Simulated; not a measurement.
## FeGe2: course of a relaxation

All numbers below come from DFT PBE, scalar-relativistic, plane waves, PAW. Run with 420 eV cutoff, 15×15×15 k-mesh, Gaussian smearing of 0.10 eV, collinear spin.

What was changed in CaGe2: Ca → Fe on all its sites, cell and atoms relaxed.

Command:

```bash
dft run input.yaml --threads 1 --pin off --max-ram 1331MiB --backend cpu --events-out ev --progress --plain --runs-dir out
```

Input:

```yaml
crystal:
  lattice:
    - [1.9172282974, 1.1069122736, 3.622997836]
    - [-1.9172282974, 1.1069122736, 3.622997836]
    - [0.0, -2.2138245473, 3.622997836]
  atoms:
    - { symbol: Fe, position: [0.0, 0.0, 0.0], spin: 0.76 }
    - { symbol: Ge, position: [0.7647113296, 0.7647113296, 0.7647113296] }
    - { symbol: Ge, position: [0.2352886704, 0.2352886704, 0.2352886704] }
basis:
  ecutwfc: 420
kpoints:
  mp_grid: { grid: [15, 15, 15] }
hamiltonian:
  xc: pbe
scf:
  occupations: { method: gaussian, width: 0.1 }
output:
  forces: true
  stress: true
  eigenvalues: true
  populations: true
magnetization:
  spin_polarized: true
relax:
  adjacent_minimum: "off"
  f_tol: 0.01
  max_steps: 60
  cell: { stress_tol: 0.1 }
```

F is the free energy. Steps run on the plane waves of an earlier cell, but the last one, and at times one on the way, on a freshly chosen basis, so a repeated geometry can differ a little in energy.

Steps:

```json
{"step": "1", "F − F(1) (eV)": "0.0000", "largest force component (eV/Å)": "0.091", "V (Å³/atom)": "15.377", "P (GPa)": "0.15"}
{"step": "2", "F − F(1) (eV)": "-0.0011", "largest force component (eV/Å)": "0.031", "V (Å³/atom)": "15.395", "P (GPa)": "0.09"}
{"step": "3", "F − F(1) (eV)": "-0.0013", "largest force component (eV/Å)": "0.001", "V (Å³/atom)": "15.410", "P (GPa)": "0.02"}
{"step": "4", "F − F(1) (eV)": "-0.0013", "largest force component (eV/Å)": "0.001", "V (Å³/atom)": "15.410", "P (GPa)": "0.02"}
```

Relaxed structure:

```cif
data_structure
_symmetry_space_group_name_H-M 'P 1'
_symmetry_Int_Tables_number 1
_cell_length_a 4.2377
_cell_length_b 4.2377
_cell_length_c 4.2377
_cell_angle_alpha 53.970
_cell_angle_beta 53.970
_cell_angle_gamma 53.970
_cell_volume 46.23
loop_
_atom_site_label
_atom_site_type_symbol
_atom_site_fract_x
_atom_site_fract_y
_atom_site_fract_z
_atom_site_occupancy
Fe1 Fe 0.00000 0.00000 0.00000 1
Ge1 Ge 0.76360 0.76360 0.76360 1
Ge2 Ge 0.23640 0.23640 0.23640 1
```

Symmetry: R-3m, No. 166, trigonal system. The conventional cell has a = 3.846 Å, b = 3.846 Å, c = 10.828 Å, α = 90.00°, β = 90.00°, γ = 120.00°. Fe (site symmetry -3m) has 8 Ge at 2.46 to 2.56 Å as nearest neighbours. Ge (site symmetry 3m) is surrounded by 4 Fe at 2.46 to 2.56 Å and 3 Ge at 2.69 Å.

The run converged. The run took of the order of 2.6 core-minutes.